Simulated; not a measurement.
# TiZn2O4: gradients and densities at the nuclei

Wanted: quadrupolar parameters for every site of TiZn2O4, with a sense of how robust they are. The cell is a computed entry of the Materials Project. Planned: a single point, then r2SCAN, then a check of width with method with grid.

Program: an electronic-structure code. Level of theory: DFT, PBE, plane-wave PAW, default files, scalar-relativistic, as far as a step names no other. These are calculated values, not measurements.

## (1) The structure to begin with

The structure is tetragonal, space group P4_122 (No. 91). The conventional cell has a = 6.076 Å, b = 6.076 Å, c = 8.516 Å, α = 90.00°, β = 90.00°, γ = 90.00°. Around Ti (site symmetry 2) lie 6 O at 1.92 to 2.07 Å. Zn (site symmetry 2) is surrounded by 4 O at 2.00 Å. Around Zn (site symmetry 2) lie 6 O at 2.09 to 2.19 Å. O (site symmetry 1) is surrounded by 1 Ti at 1.92 Å and 3 Zn at 2.00 to 2.14 Å. O (site symmetry 1) has 2 Ti at 1.98 to 2.07 Å and 2 Zn at 2.00 to 2.19 Å as nearest neighbours.

Structure file:

```cif
data_structure
_symmetry_space_group_name_H-M 'P4_122'
_symmetry_Int_Tables_number 91
_cell_length_a 6.0760
_cell_length_b 6.0760
_cell_length_c 8.5156
_cell_angle_alpha 90.000
_cell_angle_beta 90.000
_cell_angle_gamma 90.000
_cell_volume 314.38
loop_
_atom_site_label
_atom_site_type_symbol
_atom_site_symmetry_multiplicity
_atom_site_Wyckoff_symbol
_atom_site_fract_x
_atom_site_fract_y
_atom_site_fract_z
_atom_site_occupancy
Ti1 Ti 4 b 0.50000 0.23928 0.00000 1
Zn1 Zn 4 c 0.25276 0.25276 0.37500 1
Zn2 Zn 4 a 0.00000 0.24489 0.00000 1
O1 O 8 d 0.97386 0.73428 0.24933 1
O2 O 8 d 0.51422 0.26633 0.23197 1
```

## (2) Gradients at the starting positions

The input, input.yaml:

```yaml
crystal:
  lattice:
    - [6.075984, 0.0, 0.0]
    - [0.0, 6.075984, 0.0]
    - [0.0, 0.0, 8.515636]
  atoms:
    - { symbol: Ti, position: [0.5, 0.239276, 0.0] }
    - { symbol: Ti, position: [0.760724, 0.5, 0.25] }
    - { symbol: Ti, position: [0.239276, 0.5, 0.75] }
    - { symbol: Ti, position: [0.5, 0.760724, 0.5] }
    - { symbol: Zn, position: [0.252757, 0.252757, 0.375] }
    - { symbol: Zn, position: [0.747243, 0.252757, 0.625] }
    - { symbol: Zn, position: [0.252757, 0.747243, 0.125] }
    - { symbol: Zn, position: [0.747243, 0.747243, 0.875] }
    - { symbol: Zn, position: [0.0, 0.244894, 0.0] }
    - { symbol: Zn, position: [0.755106, 0.0, 0.25] }
    - { symbol: Zn, position: [0.244894, 0.0, 0.75] }
    - { symbol: Zn, position: [0.0, 0.755106, 0.5] }
    - { symbol: O, position: [0.973863, 0.734282, 0.249331] }
    - { symbol: O, position: [0.265718, 0.973863, 0.499331] }
    - { symbol: O, position: [0.734282, 0.026137, 0.999331] }
    - { symbol: O, position: [0.973863, 0.265718, 0.250669] }
    - { symbol: O, position: [0.026137, 0.734282, 0.750669] }
    - { symbol: O, position: [0.026137, 0.265718, 0.749331] }
    - { symbol: O, position: [0.734282, 0.973863, 0.500669] }
    - { symbol: O, position: [0.265718, 0.026137, 0.000669] }
    - { symbol: O, position: [0.51422, 0.266332, 0.231974] }
    - { symbol: O, position: [0.733668, 0.51422, 0.481974] }
    - { symbol: O, position: [0.266332, 0.48578, 0.981974] }
    - { symbol: O, position: [0.51422, 0.733668, 0.268026] }
    - { symbol: O, position: [0.48578, 0.266332, 0.768026] }
    - { symbol: O, position: [0.48578, 0.733668, 0.731974] }
    - { symbol: O, position: [0.266332, 0.51422, 0.518026] }
    - { symbol: O, position: [0.733668, 0.48578, 0.018026] }
kpoints:
  mp_grid: { grid: [4, 4, 3] }
scf:
  occupations: { method: fermi_dirac, width: 0.02 }
hamiltonian:
  xc: pbe
  pseudopotentials: { kind: paw }
output:
  forces: true
  stress: true
  populations: true
  efg:
    quadrupole_moments_barn: { Ti: 0.247, Zn: 0.122, O: -0.02558 }
    contact_densities: true
  write_density: true
  write_potential: true
  elf: true
  volumetric_format: npy
```

Started as:

```bash
dft run input.yaml --threads 1 --pin off --max-ram 2560MiB --backend cpu --events-out ev --progress --plain --runs-dir out
```

The program printed:

```text
Warning: RAYON_NUM_THREADS=1 ignored (pool sized by the plan → 1); use --threads N
Engine: dft, aarch64-unknown-linux-gnu
Pseudopotentials: kind: paw
Pseudopotential: Ti, paw, valence charge 12, recommended cutoff 420 eV (normal), Ti.paw
Pseudopotential: Zn, paw, valence charge 12, recommended cutoff 420 eV (normal), Zn.paw
Pseudopotential: O, paw, valence charge 6, recommended cutoff 420 eV (normal), O.paw
Functional definition: PBE
  parameter kappa = 0.804
  parameter beta = 0.06672455060314922
  exchange = pbe_x(kappa = kappa, mu = beta*pi^2/3)
  correlation = pbe_c(beta = beta)
Crystal: 28 atoms, lattice volume = 314.377 Å³
Basis set: ecut = 420 eV, 6177 PW (Γ), exchange–correlation on 90×90×120 points (8 copies of the dense FFT grid, shifted against one another)
Bands: 148, of which v1, the nominal top of the filled ones, is band 120 counted from 1 (119 counted from 0)
Symmetry: 8 space group operations
Space group: P4122 (ITA 91), of the structure as read, at distance tolerance 6.8e-5 Å
k-points: 12 of 48
Non-local potential: Ti, projectors of the file, l = 0: 3, l = 1: 2, l = 2: 3, l = 3: 1
Non-local potential: Zn, projectors of the file, l = 0: 2, l = 1: 2, l = 2: 3, l = 3: 1
Non-local potential: O, projectors of the file, l = 0: 2, l = 1: 2, l = 2: 1
PAW form: soft (Blöchl's): semilocal exchange-correlation on the pseudo side does not see the compensation charge
PAW one-centre angular grid: Ti, 590 points (default); XC on 64 Gauss nodes
PAW one-centre angular grid: Zn, 590 points (default); XC on 64 Gauss nodes
PAW one-centre angular grid: O, 110 points (default); XC on 64 Gauss nodes
Initial density: superposition of atomic densities (neutral atoms: chi_scale 0, normalization atom), corrected by the library's trained network
Initial wavefunctions: pseudopotential atomic-orbital guess
Functional: x = pbe(κ = 0.804, μ = 0.2195149727645171), c = pbe(β = 0.06672455060314922)
SCF iter   1: F=—  HF=-45649.021166 eV  |F-HF|=—  |Δ(HF+E_count)|=         —  Δρ=4.12e-3  dr2=6.08e-2  ethr=1.77e-3  ⟨swp⟩=6.0  Hψ=6996  notcnv=0  defer=53
preconditioner: auto → Resta (q_TF=auto, 2.608 Å⁻¹)  ε∞=9.6  [insulator: Δε(μ)=2.430 eV  Ē_g=10.298 eV  σ=0.020 eV  W_gap=1.00  n_scr=98 (ndim 8)  ℏωp=30.2 eV  f_vac=0.031  D(μ)=0.00/eV (n_scr^D=0)  ε∞_Penn≈9.6]
SCF iter   2: F=—  HF=-45649.014336 eV  |F-HF|=—  |Δ(HF+E_count)|=   6.83e-3  Δρ=1.95e-3  dr2=7.15e-3  ethr=2.53e-5  ⟨swp⟩=2.1  Hψ=2781  notcnv=0  defer=249
SCF iter   3: F=—  HF=-45649.013631 eV  |F-HF|=—  |Δ(HF+E_count)|=   7.06e-4  Δρ=9.47e-4  dr2=2.74e-3  ethr=2.98e-6  ⟨swp⟩=2.1  Hψ=2667  notcnv=0  defer=249
SCF iter   4: F=—  HF=-45649.013589 eV  |F-HF|=—  |Δ(HF+E_count)|=   4.11e-5  Δρ=4.32e-4  dr2=6.13e-4  ethr=1.14e-6  ⟨swp⟩=2.3  Hψ=2386  notcnv=0  defer=249
SCF iter   5: F=—  HF=-45649.013569 eV  |F-HF|=—  |Δ(HF+E_count)|=   2.07e-5  Δρ=1.22e-4  dr2=5.75e-5  ethr=2.56e-7  ⟨swp⟩=2.0  Hψ=2583  notcnv=0  defer=249
SCF iter   6: F=—  HF=-45649.012662 eV  |F-HF|=—  |Δ(HF+E_count)|=   9.07e-4  Δρ=3.41e-5  dr2=8.05e-6  ethr=2.39e-8  ⟨swp⟩=2.0  Hψ=2703  notcnv=0  defer=249
SCF iter   7: F=—  HF=-45649.012662 eV  |F-HF|=—  |Δ(HF+E_count)|=   7.43e-8  Δρ=1.38e-5  dr2=1.29e-6  ethr=3.36e-9  ⟨swp⟩=2.0  Hψ=2543  notcnv=0  defer=249
SCF iter   8: F=—  HF=-45649.012662 eV  |F-HF|=—  |Δ(HF+E_count)|=   2.26e-7  Δρ=9.62e-6  dr2=2.63e-7  ethr=5.36e-10  ⟨swp⟩=2.0  Hψ=2583  notcnv=0  defer=249
SCF iter   9: F=—  HF=-45649.012662 eV  |F-HF|=—  |Δ(HF+E_count)|=   5.88e-8  Δρ=6.11e-6  dr2=1.15e-7  ethr=4.17e-11  ⟨swp⟩=13.4  Hψ=13122  notcnv=0
SCF iter  10: F=-45649.012662 eV  HF=-45649.012662 eV  |F-HF|=2.15e-9  |Δ(HF+E_count)|=   6.83e-9  Δρ=1.41e-6  dr2=8.72e-9  ethr=4.17e-11  ⟨swp⟩=8.0  Hψ=10181  notcnv=0
SCF 1 converged in 10 iterations: F = -45649.012662 eV  dr2 = 8.72e-9
SCF converged after 10 iterations
Free energy (F): -45649.012662 eV
Harris-Foulkes:  -45649.012662 eV  (|F-HF|=2.15e-9)
Internal energy: -45649.012662 eV  (E = F + TS)
E sigma→0 (E₀):  -45649.012662 eV
Fermi energy:    8.973233 eV
--- Per-component energies (eV) ---
  E_band       = -502.316452
  E_kinetic    = 4930.196520
  E_local      = -22163.913822  (includes V_loc(G=0)·N_el)
  E_nonlocal   = 5743.310417
  E_hartree    = 8939.236249
  E_xc         = -2660.345428
  E_vxc        = -2401.255627  (∫ρ·V_xc dr)
  E_paw        = -21376.796995  (= ΣΔE_a)
  E_vpaw       = -4489.166277  (= ΣTr[D̂ρ^β])
  E_aug_tail   = 0.036729  (compensation charges beyond the density's cutoff)
  E_ewald      = -19060.736332
  E_smearing   = -0.000000  (= −TS)
  E_closure    = 0.000000  (closes the sum)
  Σ components = -45649.012662   (vs F -45649.012662, Δ=0.00e0)
--- Forces (eV/Å), atoms counted from 1 ---
  atom   1  Ti     0.00000000    -0.05799218     0.00000000
  atom   2  Ti     0.05799218     0.00000000     0.00000000
  atom   3  Ti    -0.05799218     0.00000000     0.00000000
  atom   4  Ti     0.00000000     0.05799218    -0.00000000
  atom   5  Zn     0.00316069     0.00316069    -0.00000000
  atom   6  Zn    -0.00316069     0.00316069    -0.00000000
  atom   7  Zn     0.00316069    -0.00316069     0.00000000
  atom   8  Zn    -0.00316069    -0.00316069     0.00000000
  atom   9  Zn    -0.00000000    -0.01186659     0.00000000
  atom  10  Zn     0.01186659     0.00000000     0.00000000
  atom  11  Zn    -0.01186659     0.00000000     0.00000000
  atom  12  Zn    -0.00000000     0.01186659    -0.00000000
  atom  13  O     -0.03863679    -0.04266204    -0.00035304
  atom  14  O      0.04266204    -0.03863679    -0.00035304
  atom  15  O     -0.04266204     0.03863679    -0.00035304
  atom  16  O     -0.03863679     0.04266204     0.00035304
  atom  17  O      0.03863679    -0.04266204     0.00035304
  atom  18  O      0.03863679     0.04266204    -0.00035304
  atom  19  O     -0.04266204    -0.03863679     0.00035304
  atom  20  O      0.04266204     0.03863679     0.00035304
  atom  21  O      0.01015021     0.01474807    -0.05350988
  atom  22  O     -0.01474807     0.01015021    -0.05350988
  atom  23  O      0.01474807    -0.01015021    -0.05350988
  atom  24  O      0.01015021    -0.01474807     0.05350988
  atom  25  O     -0.01015021     0.01474807     0.05350988
  atom  26  O     -0.01015021    -0.01474807    -0.05350988
  atom  27  O      0.01474807     0.01015021     0.05350988
  atom  28  O     -0.01474807    -0.01015021     0.05350988
  max |Σ_I F_I| component: 1.39e-17 eV/Å
--- Stress (GPa, compression-positive) ---
       -1.089736       0.000000       0.000000
        0.000000      -1.089736       0.000000
        0.000000       0.000000      -1.405199
  P = ⅓ Tr σ = -1.1949 GPa (-11.949 kbar)
--- PAW observables at the nuclei: V_zz in 10²¹ V/m², potentials from the cell's mean, atoms counted from 1 ---
  atom   1  Ti V_zz =    -0.483211   η = 0.3110   by run symmetry: allowed   C_q = -2.8859 MHz
            electrostatic potential = -2526.871715 V   contact ρ = 56792.232126 e/Å³
  atom   2  Ti V_zz =    -0.483211   η = 0.3110   by run symmetry: allowed   C_q = -2.8859 MHz
            electrostatic potential = -2526.871715 V   contact ρ = 56792.232126 e/Å³
  atom   3  Ti V_zz =    -0.483211   η = 0.3110   by run symmetry: allowed   C_q = -2.8859 MHz
            electrostatic potential = -2526.871715 V   contact ρ = 56792.232126 e/Å³
  atom   4  Ti V_zz =    -0.483211   η = 0.3110   by run symmetry: allowed   C_q = -2.8859 MHz
            electrostatic potential = -2526.871715 V   contact ρ = 56792.232126 e/Å³
  atom   5  Zn V_zz =    +0.590158   η = 0.2374   by run symmetry: allowed   C_q = +1.7409 MHz
            electrostatic potential = -3944.913021 V   contact ρ = 166587.889865 e/Å³
  atom   6  Zn V_zz =    +0.590158   η = 0.2374   by run symmetry: allowed   C_q = +1.7409 MHz
            electrostatic potential = -3944.913021 V   contact ρ = 166587.889865 e/Å³
  atom   7  Zn V_zz =    +0.590158   η = 0.2374   by run symmetry: allowed   C_q = +1.7409 MHz
            electrostatic potential = -3944.913021 V   contact ρ = 166587.889865 e/Å³
  atom   8  Zn V_zz =    +0.590158   η = 0.2374   by run symmetry: allowed   C_q = +1.7409 MHz
            electrostatic potential = -3944.913021 V   contact ρ = 166587.889865 e/Å³
  atom   9  Zn V_zz =    -1.486288   η = 0.4536   by run symmetry: allowed   C_q = -4.3845 MHz
            electrostatic potential = -3945.139287 V   contact ρ = 166583.427176 e/Å³
  atom  10  Zn V_zz =    -1.486288   η = 0.4536   by run symmetry: allowed   C_q = -4.3845 MHz
            electrostatic potential = -3945.139287 V   contact ρ = 166583.427176 e/Å³
  atom  11  Zn V_zz =    -1.486288   η = 0.4536   by run symmetry: allowed   C_q = -4.3845 MHz
            electrostatic potential = -3945.139287 V   contact ρ = 166583.427176 e/Å³
  atom  12  Zn V_zz =    -1.486288   η = 0.4536   by run symmetry: allowed   C_q = -4.3845 MHz
            electrostatic potential = -3945.139287 V   contact ρ = 166583.427176 e/Å³
  atom  13  O  V_zz =    +3.299417   η = 0.4271   by run symmetry: allowed   C_q = -2.0408 MHz
            electrostatic potential = -624.324368 V   contact ρ = 2157.520100 e/Å³
  atom  14  O  V_zz =    +3.299417   η = 0.4271   by run symmetry: allowed   C_q = -2.0408 MHz
            electrostatic potential = -624.324368 V   contact ρ = 2157.520100 e/Å³
  atom  15  O  V_zz =    +3.299417   η = 0.4271   by run symmetry: allowed   C_q = -2.0408 MHz
            electrostatic potential = -624.324368 V   contact ρ = 2157.520100 e/Å³
  atom  16  O  V_zz =    +3.299417   η = 0.4271   by run symmetry: allowed   C_q = -2.0408 MHz
            electrostatic potential = -624.324368 V   contact ρ = 2157.520100 e/Å³
  atom  17  O  V_zz =    +3.299417   η = 0.4271   by run symmetry: allowed   C_q = -2.0408 MHz
            electrostatic potential = -624.324368 V   contact ρ = 2157.520100 e/Å³
  atom  18  O  V_zz =    +3.299417   η = 0.4271   by run symmetry: allowed   C_q = -2.0408 MHz
            electrostatic potential = -624.324368 V   contact ρ = 2157.520100 e/Å³
  atom  19  O  V_zz =    +3.299417   η = 0.4271   by run symmetry: allowed   C_q = -2.0408 MHz
            electrostatic potential = -624.324368 V   contact ρ = 2157.520100 e/Å³
  atom  20  O  V_zz =    +3.299417   η = 0.4271   by run symmetry: allowed   C_q = -2.0408 MHz
            electrostatic potential = -624.324368 V   contact ρ = 2157.520100 e/Å³
  atom  21  O  V_zz =    +3.477334   η = 0.3108   by run symmetry: allowed   C_q = -2.1508 MHz
            electrostatic potential = -624.381174 V   contact ρ = 2157.232339 e/Å³
  atom  22  O  V_zz =    +3.477334   η = 0.3108   by run symmetry: allowed   C_q = -2.1508 MHz
            electrostatic potential = -624.381174 V   contact ρ = 2157.232339 e/Å³
  atom  23  O  V_zz =    +3.477334   η = 0.3108   by run symmetry: allowed   C_q = -2.1508 MHz
            electrostatic potential = -624.381174 V   contact ρ = 2157.232339 e/Å³
  atom  24  O  V_zz =    +3.477334   η = 0.3108   by run symmetry: allowed   C_q = -2.1508 MHz
            electrostatic potential = -624.381174 V   contact ρ = 2157.232339 e/Å³
  atom  25  O  V_zz =    +3.477334   η = 0.3108   by run symmetry: allowed   C_q = -2.1508 MHz
            electrostatic potential = -624.381174 V   contact ρ = 2157.232339 e/Å³
  atom  26  O  V_zz =    +3.477334   η = 0.3108   by run symmetry: allowed   C_q = -2.1508 MHz
            electrostatic potential = -624.381174 V   contact ρ = 2157.232339 e/Å³
  atom  27  O  V_zz =    +3.477334   η = 0.3108   by run symmetry: allowed   C_q = -2.1508 MHz
            electrostatic potential = -624.381174 V   contact ρ = 2157.232339 e/Å³
  atom  28  O  V_zz =    +3.477334   η = 0.3108   by run symmetry: allowed   C_q = -2.1508 MHz
            electrostatic potential = -624.381174 V   contact ρ = 2157.232339 e/Å³
--- Band table (eV; the first three rows and the last of 12) ---
  k-point 0: bands = ["-48.8583", "-48.8466", "-48.8466", "-48.8350", "-25.2913", "-25.2126", "-25.2126", "-25.1179", "-25.1072", "-25.0966", "-25.0966", "-25.0545", "-25.0526", "-25.0367", "-25.0220", "-25.0220", "-10.0318", "-9.3884", "-9.3884", "-8.9723", "-8.9723", "-8.9595", "-8.8883", "-8.8712", "-8.8712", "-8.8643", "-8.8318", "-8.8092", "-8.7373", "-8.6795", "-8.6795", "-8.6294", "1.3055", "2.0590", "2.0590", "2.3410", "2.4168", "2.4168", "2.4552", "2.4552", "2.6268", "2.6723", "2.6781", "2.6871", "2.6871", "2.7321", "2.7520", "2.8350", "2.8542", "2.8766", "2.8864", "2.9492", "3.0013", "3.0013", "3.0372", "3.0372", "3.0641", "3.0829", "3.0829", "3.0936", "3.1966", "3.1977", "3.2511", "3.2511", "3.3758", "3.4121", "3.4292", "3.4292", "3.5525", "3.6050", "3.6050", "3.6167", "3.6792", "3.8506", "3.8563", "3.8563", "4.0090", "4.1802", "4.1802", "4.3342", "4.5772", "4.5772", "4.7535", "4.8428", "4.8640", "4.8786", "5.0005", "5.0005", "5.0153", "5.2429", "5.2906", "5.2906", "5.3465", "5.4302", "5.6269", "5.6269", "5.8027", "5.8255", "5.8255", "5.8730", "5.8730", "5.8973", "6.1820", "6.1820", "6.2346", "6.3493", "6.4966", "6.5536", "6.6559", "6.9625", "7.0160", "7.0160", "7.3401", "7.3401", "7.3711", "7.4187", "7.7343", "7.7747", "7.7747", "7.7775", "10.1324", "10.6021", "10.6021", "10.7151", "10.9277", "10.9763", "10.9763", "10.9902", "11.0320", "11.0341", "11.0341", "11.0826", "11.1660", "12.5673", "12.5673", "13.1830", "13.4320", "13.7250", "13.7250", "13.7265", "13.7871", "14.0800", "14.2526", "14.2526", "14.7206", "15.0824", "15.0824", "15.9921"]
[... 3 lines left out ...]
--- Löwdin populations: 28 sites ---
  site symbol       q [e]
     0     Ti     10.7071
     1     Ti     10.7071
     2     Ti     10.7071
     3     Ti     10.7071
     4     Zn     10.5283
     5     Zn     10.5283
     6     Zn     10.5283
     7     Zn     10.5283
     8     Zn     10.5392
     9     Zn     10.5392
    10     Zn     10.5392
    11     Zn     10.5392
    12      O      7.0007
    13      O      7.0007
    14      O      7.0007
    15      O      7.0007
    16      O      7.0007
    17      O      7.0007
    18      O      7.0007
    19      O      7.0007
    20      O      6.9191
    21      O      6.9191
    22      O      6.9191
    23      O      6.9191
    24      O      6.9191
    25      O      6.9191
    26      O      6.9191
    27      O      6.9191
  spilling = 0.006431 (of n_electrons = 240.000000)
```

Run time: 2.4 min. Hardware: 1 thread of Arm Neoverse V1, shared host; peak memory 0.8 GiB.

At the end: gap on the mesh 2.35 eV, largest force 0.058 eV/Å, pressure -1.2 GPa.

The printed gradients, by site:

| site | atoms | first shell | V_zz (10²¹ V/m²) | η | C_Q (MHz) |
| --- | --- | --- | --- | --- | --- |
| Ti | 1, 2, 3, 4 | 6 O at 1.92–2.07 Å | -0.48 | 0.31 | -2.89 (⁴⁹Ti) |
| Zn5 | 5, 6, 7, 8 | 4 O at 2.00 Å | 0.59 | 0.24 | 1.74 (⁶⁷Zn) |
| Zn9 | 9, 10, 11, 12 | 6 O at 2.09–2.19 Å | -1.49 | 0.45 | -4.38 (⁶⁷Zn) |
| O13 | 13, 14, 15, 16, … | 1 Ti at 1.92 Å, 3 Zn at 2.00–2.14 Å | 3.30 | 0.43 | -2.04 (¹⁷O) |
| O21 | 21, 22, 23, 24, … | 2 Ti at 1.98–2.07 Å, 2 Zn at 2.00–2.19 Å | 3.48 | 0.31 | -2.15 (¹⁷O) |

V_zz is the principal component of the electric field gradient with the largest magnitude, η = (V_xx − V_yy)/V_zz and C_Q = eQV_zz/h. Quadrupole moments are those of Pyykkö's year-2017 table.

Direction of the V_zz axis (Cartesian unit vector):

| site | atom | x | y | z |
| --- | --- | --- | --- | --- |
| Ti | 1 | 0.24 | 0.00 | 0.97 |
| Zn5 | 5 | -0.33 | 0.33 | 0.89 |
| Zn9 | 9 | 0.97 | 0.00 | -0.26 |
| O13 | 13 | 0.80 | -0.14 | -0.58 |
| O21 | 21 | 0.83 | 0.02 | -0.56 |

Density in a lattice plane of the grid's cell (edges 6.08 and 8.52 Å, at 0.245 of the third edge), which holds Ti and Zn and O.

Ten even steps from '0' (0.02 e/Å³) to '9' (41.93 e/Å³):
```
100000001110000000
000000000000000000
000000000000000000
000000001100000000
110000001100000000
000000000000000000
000000000000044000
000000000000044000
000000000000000000
000000000000000000
000000000000000000
000044000000000000
000044000000000000
000000000000000000
100000000110000001
000000000110000000
000000000000000000
000000000000000000
100000001110000000
930000001210000003
```
Columns run along the first of these edges and rows up along the second, over one cell in 18 and 20 even steps from the bottom left corner. Atoms in the plane (fractional): Ti at (0.50, 0.00), Zn at (0.25, 0.38), Zn at (0.75, 0.62), Zn at (0.00, 0.00), O at (0.97, 0.25), O at (0.03, 0.75), O at (0.51, 0.23), O at (0.49, 0.77).

ELF in the same plane.

Values, 12 rows by 8 columns:
```
0.11 0.11 0.07 0.07 0.47 0.07 0.08 0.11
0.76 0.52 0.06 0.61 0.82 0.53 0.03 0.28
0.50 0.80 0.11 0.78 0.54 0.59 0.11 0.53
0.77 0.63 0.07 0.41 0.66 0.14 0.01 0.15
0.10 0.03 0.03 0.02 0.06 0.17 0.00 0.17
0.02 0.08 0.11 0.08 0.02 0.08 0.11 0.08
0.10 0.17 0.00 0.17 0.06 0.02 0.03 0.03
0.77 0.15 0.01 0.14 0.66 0.41 0.07 0.63
0.50 0.53 0.11 0.59 0.54 0.78 0.11 0.80
0.76 0.28 0.03 0.53 0.82 0.61 0.06 0.52
0.11 0.11 0.08 0.07 0.47 0.07 0.07 0.11
0.00 0.12 0.12 0.41 0.02 0.41 0.12 0.12
```
Columns run along the first of these edges and rows up along the second, over one cell in 8 and 12 even steps from the bottom left corner. Atoms in the plane (fractional): Ti at (0.50, 0.00), Zn at (0.25, 0.38), Zn at (0.75, 0.62), Zn at (0.00, 0.00), O at (0.97, 0.25), O at (0.03, 0.75), O at (0.51, 0.23), O at (0.49, 0.77).

Both are smooth fields of the valence electrons: close to the nuclei they are not physical.

The highest ELF values outside the cores: 0.84 in the shell around O, 0.6 Å from O.

[end of part 1 of 3]
